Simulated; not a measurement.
# YbSi2 (P6/mmm): further runs

One crystal, YbSi2, is run at these levels: PBE; tasks: single point, equation of state.

All numbers are computed with an electronic-structure code; they aren't measurements. Logs are shortened: lines on timing, memory, paths and dates and some standing lists are left out, and cuts for length are marked.

**1. Starting point**

It takes space group P6/mmm (No. 191, hexagonal). The conventional cell has a = 3.771 Å, b = 3.771 Å, c = 4.098 Å, α = 90.00°, β = 90.00°, γ = 120.00°. Yb (site symmetry 6/mmm) is surrounded by 12 Si at 2.99 Å. Si (site symmetry -6m2) has 3 Si at 2.18 Å as nearest neighbours.

**2. Single point, PBE, collinear spin, ferromagnetic start, 15.81 Å³/atom (volume scaled by 0.94)**

input.yaml

```yaml
crystal:
  lattice:
    - [3.694019216, 0.0, 0.0]
    - [-1.847009608, 3.1991144831, 0.0]
    - [0.0, 0.0, 4.0143438735]
  atoms:
    - { symbol: Yb, position: [0.0, 0.0, 0.0], spin: 1.0 }
    - { symbol: Si, position: [0.6666666667, 0.3333333333, 0.5] }
    - { symbol: Si, position: [0.3333333333, 0.6666666667, 0.5] }
hamiltonian:
  xc: pbe
  pseudopotentials: { kind: paw }
magnetization:
  spin_polarized: true
kpoints:
  mp_grid: { grid: [8, 8, 7] }
scf:
  occupations: { method: fermi_dirac, width: 0.05 }
output:
  forces: true
  stress: true
  eigenvalues: true
```

Potentials or basis: built-in PAW.

Command:

```bash
dft run input.yaml --threads 2 --pin off --max-ram 5632MiB --backend cpu --events-out ev --progress --plain --runs-dir out
```

Standard output:

```text
Warning: where an SCF of this run starts from atoms to list the orders of its open shells, Yb (site 0, from 0) starts with 0.44 μB on its 4f shell and 0.44 μB on its 5d shell, in the place of the 1.00 μB that the deck gives it: its open shells can hold no more by Hund's first rule. To start from spheres of the given moment, type scf.initial_density.shell_occupations: []
Warning: RAYON_NUM_THREADS=2 ignored (pool sized by the plan → 2); use --threads N
Engine: dft, aarch64-unknown-linux-gnu
Pseudopotentials: kind: paw
Pseudopotential: Yb, paw, valence charge 24, recommended cutoff 420 eV (normal), Yb.paw
Pseudopotential: Si, paw, valence charge 4, recommended cutoff 420 eV (normal), Si.paw
Functional definition: PBE
  parameter kappa = 0.804
  parameter beta = 0.06672455060314922
  exchange = pbe_x(kappa = kappa, mu = beta*pi^2/3)
  correlation = pbe_c(beta = beta)
Crystal: 3 atoms, lattice volume = 47.440 Å³
Basis set: ecut = 420 eV, 901 PW (Γ), exchange–correlation on 50×50×54 points (8 copies of the dense FFT grid, shifted against one another)
Bands: 21, of which v1, the nominal top of the filled ones, is band 16 counted from 1 (15 counted from 0)
Symmetry: 24 space group operations
Space group: P6/mmm (ITA 191), of the structure as read, at distance tolerance 3.6e-5 Å
Magnetic group: BNS 191.233 (UNI 1463), of the structure as read, at distance tolerance 3.6e-5 Å
k-points: 40 of 448
Non-local potential: Yb, projectors of the file, l = 0: 3, l = 1: 2, l = 2: 2, l = 3: 3
Non-local potential: Si, projectors of the file, l = 0: 2, l = 1: 2, l = 2: 2
PAW form: soft (Blöchl's): semilocal exchange-correlation on the pseudo side does not see the compensation charge
PAW one-centre angular grid: Yb, 590 points (default); XC on 64 Gauss nodes
PAW one-centre angular grid: Si, 110 points (default); XC on 64 Gauss nodes
Initial density: superposition of atomic densities (chi_scale 0.1, normalization cell)
Starting moments: Σ|m| = 1 μB on 1 of 3 sites
Initial wavefunctions: pseudopotential atomic-orbital guess
Functional: x = pbe(κ = 0.804, μ = 0.2195149727645171), c = pbe(β = 0.06672455060314922)
SCF iter   1: F=—  HF=-15067.581838 eV  |F-HF|=—  |Δ(HF+E_count)|=         —  Δρ=5.64e-2 (↑5.64e-2 ↓2.04e-2)  dr2=1.65e0  dr2_m=4.30e-1  M=0.065 μB ∫|m|=0.077 μB  β_m=0.30  ethr=3.10e-3  ⟨swp⟩=6.5  Hψ=9218  notcnv=0
Mixer restart at iter 1: flushing history
preconditioner: auto → Kerker (q_TF=auto, 2.555 Å⁻¹)  [metal: Δε(μ)=0.009 eV  Ē_g=10.189 eV  σ=0.050 eV  W_gap=0.05  n_scr=20 (ndim 8)  ℏωp=29.5 eV  f_vac=0.000  D(μ)=1.10/eV (n_scr^D=8)]
spin=Collinear: Kerker preconditioning applied to the charge; magnetization (m = ρ↑ − ρ↓) channel mixes plain (no charge-response kernel on spin).
SCF iter   2: F=—  HF=-15067.420061 eV  |F-HF|=—  |Δ(HF+E_count)|=   1.62e-1  Δρ=3.19e-2 (↑3.19e-2 ↓2.14e-2)  dr2=5.31e-1  dr2_m=2.23e-1  M=0.047 μB ∫|m|=0.057 μB  β_m=0.44  ethr=3.10e-3  ⟨swp⟩=3.0  Hψ=3586  notcnv=0  defer=11
SCF iter   3: F=—  HF=-15067.321321 eV  |F-HF|=—  |Δ(HF+E_count)|=   9.87e-2  Δρ=2.34e-2 (↑2.34e-2 ↓8.12e-3)  dr2=4.38e-1  dr2_m=4.80e-2  M=0.023 μB ∫|m|=0.030 μB  β_m=0.45  ethr=1.66e-3  ⟨swp⟩=3.0  Hψ=3554  notcnv=0  defer=12
SCF iter   4: F=—  HF=-15067.204611 eV  |F-HF|=—  |Δ(HF+E_count)|=   1.17e-1  Δρ=2.69e-3 (↑2.69e-3 ↓2.28e-3)  dr2=1.11e-2  dr2_m=6.53e-4  M=0.000 μB ∫|m|=0.006 μB  β_m=0.72  ethr=1.37e-3  ⟨swp⟩=3.9  Hψ=3588  notcnv=0  defer=12
SCF iter   5: F=—  HF=-15067.213913 eV  |F-HF|=—  |Δ(HF+E_count)|=   9.30e-3  Δρ=3.07e-3 (↑1.85e-3 ↓3.07e-3)  dr2=8.11e-3  dr2_m=1.90e-4  M=0.001 μB ∫|m|=0.002 μB  β_m=0.86  ethr=3.48e-5  ⟨swp⟩=2.2  Hψ=3950  notcnv=0  defer=13
SCF iter   6: F=—  HF=-15067.218959 eV  |F-HF|=—  |Δ(HF+E_count)|=   5.05e-3  Δρ=1.39e-3 (↑1.25e-3 ↓1.39e-3)  dr2=3.42e-3  dr2_m=2.22e-6  M=0.000 μB ∫|m|=0.001 μB  β_m=0.93  ethr=2.54e-5  ⟨swp⟩=2.3  Hψ=2877  notcnv=0  defer=12
SCF iter   7: F=—  HF=-15067.219963 eV  |F-HF|=—  |Δ(HF+E_count)|=   1.00e-3  Δρ=4.59e-4 (↑4.59e-4 ↓4.32e-4)  dr2=3.93e-4  dr2_m=1.27e-7  M=0.000 μB ∫|m|=0.000 μB  β_m=0.96  ethr=1.07e-5  ⟨swp⟩=2.0  Hψ=3081  notcnv=0  defer=12
SCF iter   8: F=—  HF=-15067.220175 eV  |F-HF|=—  |Δ(HF+E_count)|=   2.12e-4  Δρ=7.71e-5 (↑7.71e-5 ↓7.51e-5)  dr2=1.13e-5  dr2_m=1.05e-9  M=0.000 μB ∫|m|=0.000 μB  β_m=0.98  ethr=1.23e-6  ⟨swp⟩=2.1  Hψ=3701  notcnv=0  defer=13
SCF iter   9: F=—  HF=-15067.220166 eV  |F-HF|=—  |Δ(HF+E_count)|=   8.52e-6  Δρ=2.98e-5 (↑2.88e-5 ↓2.98e-5)  dr2=1.50e-6  dr2_m=1.97e-10  M=0.000 μB ∫|m|=0.000 μB  β_m=0.97  ethr=3.52e-8  ⟨swp⟩=3.0  Hψ=3784  notcnv=0  defer=14
SCF iter  10: F=—  HF=-15067.220169 eV  |F-HF|=—  |Δ(HF+E_count)|=   2.15e-6  Δρ=1.48e-5 (↑1.48e-5 ↓1.47e-5)  dr2=3.88e-7  dr2_m=6.39e-12  M=0.000 μB ∫|m|=0.000 μB  β_m=0.99  ethr=4.68e-9  ⟨swp⟩=2.0  Hψ=2968  notcnv=0  defer=14
SCF iter  11: F=—  HF=-15067.220169 eV  |F-HF|=—  |Δ(HF+E_count)|=   4.97e-7  Δρ=3.10e-6 (↑3.10e-6 ↓2.93e-6)  dr2=1.60e-8  dr2_m=3.79e-12  M=-0.000 μB ∫|m|=0.000 μB  β_m=0.99  ethr=1.21e-9  ⟨swp⟩=2.1  Hψ=3024  notcnv=0  defer=14
SCF iter  12: F=-15067.220169 eV  HF=-15067.220169 eV  |F-HF|=1.83e-8  |Δ(HF+E_count)|=   1.49e-8  Δρ=2.62e-6 (↑2.54e-6 ↓2.62e-6)  dr2=1.21e-8  dr2_m=8.81e-13  M=-0.000 μB ∫|m|=0.000 μB  ethr=4.99e-11  ⟨swp⟩=4.2  Hψ=7874  notcnv=0
SCF 1 converged in 12 iterations: F = -15067.220169 eV  dr2 = 1.21e-8
WARN: the starting moments were not kept: the SCF closed with an absolute magnetisation of 8.1e-7 μB, where they sum to 1 μB in size (1 site). That is at most 0.1 of that sum. Measured as dr2_m measures the in/out step, that magnetisation stands 2.5e-13 eV from none, at or under the dr2_threshold of 1.0e-7 eV: it is no larger than a step whose dr2_m would equal this threshold. The system may hold no moment; this SCF shows only that its start led to no more than that. To try another start: raise the starting moments (crystal.atoms[].spin, magnetization.per_species, magnetization.initial_magnetization, or on a non-collinear deck that types none of these the spinor_matrix: blocks that start its atoms; where the total moment is fixed, keep their sum and leave initial_magnetization as it is; typed ones take the place of any that the run laid by itself, positive ones on a crystal's lanthanoids without a Hubbard term where scf.initial_density.shell_occupations: [] is typed) or, if the notice of its spin-set hold's release reads "site moments contracting" or "site moments show no strong build", lengthen the hold (scf.mixing.spin_hold: { on: { confirm: 4 } }). Each may lead to a state that holds a moment. A second SCF, from the converged charge density, with the starting moments and any scf.initial_density.shell_occupations laid on it anew, would have followed, and was not run: the deck does not ask for one (magnetization.retry_lost_moments is false, the default). To let it run, set magnetization.retry_lost_moments: true and run the deck again, where that key's refused combinations let it; where memory then withholds it, that run's warning says so.
SCF converged after 12 iterations
Magnetization: -0.0000 μB (16.0000 up, 16.0000 down)
Absolute magnetization: 0.0000 μB (∫|ρ↑−ρ↓|, with the PAW one-centre terms)
Spin contamination: 0.0000 ħ² per cell (⟨S²⟩ above its minimum at these occupations)
Per-site moments (μB) at R_I (Å): [(1.556016238542343e-7, 1.208092140877207), (2.53259977194442e-8, 0.8797564828557829), (2.532599760625181e-8, 0.8797564828557829)]
Free energy (F): -15067.220169 eV
Harris-Foulkes:  -15067.220169 eV  (|F-HF|=1.83e-8)
Internal energy: -15067.212629 eV  (E = F + TS)
E sigma→0 (E₀):  -15067.216399 eV
Entropy (-TS):   -0.007540 eV (-2.513 meV/atom)
Fermi energy:    15.037966 eV
--- Per-component energies (eV) ---
  E_band       = 165.864141
  E_kinetic    = 460.213133
  E_local      = -6182.484776  (includes V_loc(G=0)·N_el)
  E_nonlocal   = 585.574189
  E_hartree    = 2743.873700
  E_xc         = -284.824264
  E_vxc        = -311.670159  (∫ρ·V_xc dr)
  E_paw        = -8370.520613  (= ΣΔE_a)
  E_vpaw       = 126.495874  (= ΣTr[D̂ρ^β])
  E_aug_tail   = 0.000014  (compensation charges beyond the density's cutoff)
  E_ewald      = -4019.044013
  E_smearing   = -0.007540  (= −TS)
  E_closure    = 0.000000  (closes the sum)
  Σ components = -15067.220169   (vs F -15067.220169, Δ=0.00e0)
--- Forces (eV/Å), atoms counted from 1 ---
  atom   1  Yb     0.00000000    -0.00000000     0.00000000
  atom   2  Si     0.00000000    -0.00000000     0.00000000
  atom   3  Si     0.00000000     0.00000000     0.00000000
  max |Σ_I F_I| component: 3.70e-17 eV/Å
--- Stress (GPa, compression-positive) ---
       35.113020       0.000000       0.000000
       -0.000000      35.113020       0.000000
        0.000000       0.000000       4.982249
  P = ⅓ Tr σ = 25.0694 GPa (250.694 kbar)
--- Band table (eV; the first three rows and the last of 80) ---
  k-point 0 ↑: bands = ["-36.3868", "-8.8680", "-8.5470", "-8.5470", "1.3980", "11.7360", "11.7360", "11.7607", "13.2228", "14.0517", "14.0517", "14.0538", "14.1905", "14.1905", "14.4271", "14.4489", "16.4705", "16.7237", "16.7237", "19.1620", "19.1620"]
  k-point 1 ↑: bands = ["-36.3863", "-8.9054", "-8.5446", "-8.5446", "1.5889", "10.5978", "11.8172", "11.8172", "13.9639", "14.0637", "14.0637", "14.0838", "14.2213", "14.2213", "14.4490", "14.8694", "16.0571", "16.0571", "16.5700", "19.1014", "19.1014"]
  k-point 2 ↑: bands = ["-36.3853", "-8.9876", "-8.5392", "-8.5392", "2.0669", "9.1081", "12.0154", "12.0154", "14.1093", "14.1093", "14.1310", "14.1495", "14.3226", "14.3226", "14.4491", "15.1702", "15.1702", "16.4282", "16.8594", "17.7403", "17.7403"]
  k-point 39 ↓: bands = ["-36.3708", "-8.9258", "-8.7980", "-8.7108", "4.8220", "5.8176", "9.1529", "11.9815", "12.1464", "14.1953", "14.2214", "14.2383", "14.2485", "14.2603", "14.2886", "14.4177", "16.6696", "18.1357", "19.9046", "20.6675", "20.9122"]
```

Run time: 3.9 s. Hardware: 2 threads of Arm Neoverse V1, shared host; peak memory 0.37 GiB.

Results:

```
Free energy            : -15067.2202 eV
Pressure               : 25.1 GPa
Band gap on the k mesh : none (metal or under the smearing width)
Net moment             : 0.00 μB per cell
Absolute moment        : 0.00 μB per cell
```

Caveat: spin-orbit coupling is left out, which moves the levels of the heavy elements; without U or exact exchange the f levels are misplaced, which can close gaps and shift moments and volumes; the starting moments weren't kept.

**3. Single point, PBE, collinear spin, ferromagnetic start, 16.15 Å³/atom (volume scaled by 0.96)**

Changes to input.yaml since step 2:

```diff
@@ -2,5 +2,5 @@
   lattice:
-    - [3.694019216, 0.0, 0.0]
-    - [-1.847009608, 3.1991144831, 0.0]
-    - [0.0, 0.0, 4.0143438735]
+    - [3.7200342929, 0.0, 0.0]
+    - [-1.8600171465, 3.2216442006, 0.0]
+    - [0.0, 0.0, 4.0426148322]
   atoms:
```

Potentials or basis: built-in PAW.

Command:

```bash
dft run input.yaml --threads 2 --pin off --max-ram 5632MiB --backend cpu --events-out ev --progress --plain --runs-dir out
```

Run time: 4.3 s. Hardware: 2 threads of Arm Neoverse V1, shared host; peak memory 0.37 GiB.

The run converged. Its results:

```yaml
Free_energy: -15067.3663 eV
Pressure: 21.4 GPa
Band_gap_on_the_k_mesh: none (metal or under the smearing width)
Net_moment: 0.00 μB per cell
Absolute_moment: 0.00 μB per cell
```

Caveat: spin-orbit coupling is left out, which moves the levels of the heavy elements; without U or exact exchange the f levels are misplaced, which can close gaps and shift moments and volumes; the starting moments weren't kept.

**4. Single point, PBE, collinear spin, ferromagnetic start, 16.49 Å³/atom (volume scaled by 0.98)**

Changes to input.yaml since step 3:

```diff
@@ -2,5 +2,5 @@
   lattice:
-    - [3.7200342929, 0.0, 0.0]
-    - [-1.8600171465, 3.2216442006, 0.0]
-    - [0.0, 0.0, 4.0426148322]
+    - [3.7456905126, 0.0, 0.0]
+    - [-1.8728452563, 3.2438631386, 0.0]
+    - [0.0, 0.0, 4.0704958156]
   atoms:
@@ -22 +22,5 @@
   eigenvalues: true
+  write_density: true
+  write_potential: true
+  elf: true
+  volumetric_format: npy
```

Command:

```bash
dft run input.yaml --threads 2 --pin off --max-ram 5632MiB --backend cpu --events-out ev --progress --plain --runs-dir out
```

Run time: 5.3 s. Hardware: 2 threads of Arm Neoverse V1, shared host; peak memory 0.38 GiB.

Results (log left out):

```yaml
Free_energy: -15067.4903 eV
Pressure: 18.0 GPa
Band_gap_on_the_k_mesh: none (metal or under the smearing width)
Net_moment: 0.00 μB per cell
Absolute_moment: 0.00 μB per cell
```

Caveat: spin-orbit coupling is left out, which moves the levels of the heavy elements; without U or exact exchange the f levels are misplaced, which can close gaps and shift moments and volumes; the starting moments weren't kept.

**5. Single point, PBE, collinear spin, ferromagnetic start, 16.82 Å³/atom**

Changes to input.yaml since step 4:

```diff
@@ -2,5 +2,5 @@
   lattice:
-    - [3.7456905126, 0.0, 0.0]
-    - [-1.8728452563, 3.2438631386, 0.0]
-    - [0.0, 0.0, 4.0704958156]
+    - [3.771, 0.0, 0.0]
+    - [-1.8855, 3.2657817977, 0.0]
+    - [0.0, 0.0, 4.098]
   atoms:
@@ -22,5 +22 @@
   eigenvalues: true
-  write_density: true
-  write_potential: true
-  elf: true
-  volumetric_format: npy
```

Command:

```bash
dft run input.yaml --threads 2 --pin off --max-ram 5632MiB --backend cpu --events-out ev --progress --plain --runs-dir out
```

Wall time 4.4 s (2 threads of Arm Neoverse V1, shared host); peak memory 0.38 GiB.

It converged, with:

```yaml
Free_energy: -15067.5942 eV
Pressure: 15.0 GPa
Band_gap_on_the_k_mesh: none (metal or under the smearing width)
Net_moment: 0.00 μB per cell
Absolute_moment: 0.00 μB per cell
```

Caveat: spin-orbit coupling is left out, which moves the levels of the heavy elements; without U or exact exchange the f levels are misplaced, which can close gaps and shift moments and volumes; the starting moments weren't kept.

**6. Single point, PBE, collinear spin, ferromagnetic start, 17.16 Å³/atom (volume scaled by 1.02)**

Changes to input.yaml since step 5:

```diff
@@ -2,5 +2,5 @@
   lattice:
-    - [3.771, 0.0, 0.0]
-    - [-1.8855, 3.2657817977, 0.0]
-    - [0.0, 0.0, 4.098]
+    - [3.7959742378, 0.0, 0.0]
+    - [-1.8979871189, 3.287410122, 0.0]
+    - [0.0, 0.0, 4.1251398638]
   atoms:
```

Potentials or basis: built-in PAW.

Command:

```bash
dft run input.yaml --threads 2 --pin off --max-ram 5632MiB --backend cpu --events-out ev --progress --plain --runs-dir out
```

Wall time 4.5 s (2 threads of Arm Neoverse V1, shared host); peak memory 0.38 GiB.

It converged, with:

```
Free energy            : -15067.6800 eV
Pressure               : 12.3 GPa
Band gap on the k mesh : none (metal or under the smearing width)
Net moment             : 0.00 μB per cell
Absolute moment        : 0.00 μB per cell
```

Caveat: spin-orbit coupling is left out, which moves the levels of the heavy elements; without U or exact exchange the f levels are misplaced, which can close gaps and shift moments and volumes; the starting moments weren't kept.

**7. Single point, PBE, collinear spin, ferromagnetic start, 17.50 Å³/atom (volume scaled by 1.04)**

Changes to input.yaml since step 6:

```diff
@@ -2,5 +2,5 @@
   lattice:
-    - [3.7959742378, 0.0, 0.0]
-    - [-1.8979871189, 3.287410122, 0.0]
-    - [0.0, 0.0, 4.1251398638]
+    - [3.8206241118, 0.0, 0.0]
+    - [-1.9103120559, 3.3087575392, 0.0]
+    - [0.0, 0.0, 4.1519272369]
   atoms:
```

Command:

```bash
dft run input.yaml --threads 2 --pin off --max-ram 5632MiB --backend cpu --events-out ev --progress --plain --runs-dir out
```

Run time: 4.5 s. Hardware: 2 threads of Arm Neoverse V1, shared host; peak memory 0.38 GiB.

It converged, with:

- Free energy: -15067.7493 eV
- Pressure: 9.8 GPa
- Band gap on the k mesh: none (metal or under the smearing width)
- Net moment: 0.00 μB per cell
- Absolute moment: 0.00 μB per cell

Caveat: spin-orbit coupling is left out, which moves the levels of the heavy elements; without U or exact exchange the f levels are misplaced, which can close gaps and shift moments and volumes; the starting moments weren't kept.

**8. Single point, PBE, collinear spin, ferromagnetic start, 17.83 Å³/atom (volume scaled by 1.06)**

Changes to input.yaml since step 7:

```diff
@@ -2,5 +2,5 @@
   lattice:
-    - [3.8206241118, 0.0, 0.0]
-    - [-1.9103120559, 3.3087575392, 0.0]
-    - [0.0, 0.0, 4.1519272369]
+    - [3.8449599534, 0.0, 0.0]
+    - [-1.9224799767, 3.3298329962, 0.0]
+    - [0.0, 0.0, 4.1783733463]
   atoms:
@@ -22 +22,5 @@
   eigenvalues: true
+  write_density: true
+  write_potential: true
+  elf: true
+  volumetric_format: npy
```

Command:

```bash
dft run input.yaml --threads 2 --pin off --max-ram 5632MiB --backend cpu --events-out ev --progress --plain --runs-dir out
```

Run time: 5.7 s. Hardware: 2 threads of Arm Neoverse V1, shared host; peak memory 0.39 GiB.

Results (log left out):

```yaml
Free_energy: -15067.8037 eV
Pressure: 7.5 GPa
Band_gap_on_the_k_mesh: none (metal or under the smearing width)
Net_moment: 0.00 μB per cell
Absolute_moment: 0.00 μB per cell
```

Caveat: spin-orbit coupling is left out, which moves the levels of the heavy elements; without U or exact exchange the f levels are misplaced, which can close gaps and shift moments and volumes; the starting moments weren't kept.

**9. Equation of state, PBE, collinear spin, ferromagnetic start**

Potentials or basis: built-in PAW.

No new run: the results of the series are fitted here.

Results:

```yaml
Equilibrium_volume: "19.27 Å³/atom (rough: see the caveat)"
Bulk_modulus_at_fixed_shape_and_positions: 82 GPa (rough)
```

Energy against volume, from the lowest point:
```tsv
volume (Å³/atom)	energy (meV/atom)
15.813	194.50
16.150	145.79
16.486	104.47
16.823	69.82
17.159	41.24
17.496	18.13
17.832	0.00
```

Caveat: the minimum lies near or beyond the end of the volumes run; the cell was scaled at fixed shape and fractional positions, which overstates the stiffness of a crystal with free parameters, most of all of layers and chains; spin-orbit coupling is left out, which moves the levels of the heavy elements; without U or exact exchange the f levels are misplaced, which can close gaps and shift moments and volumes.
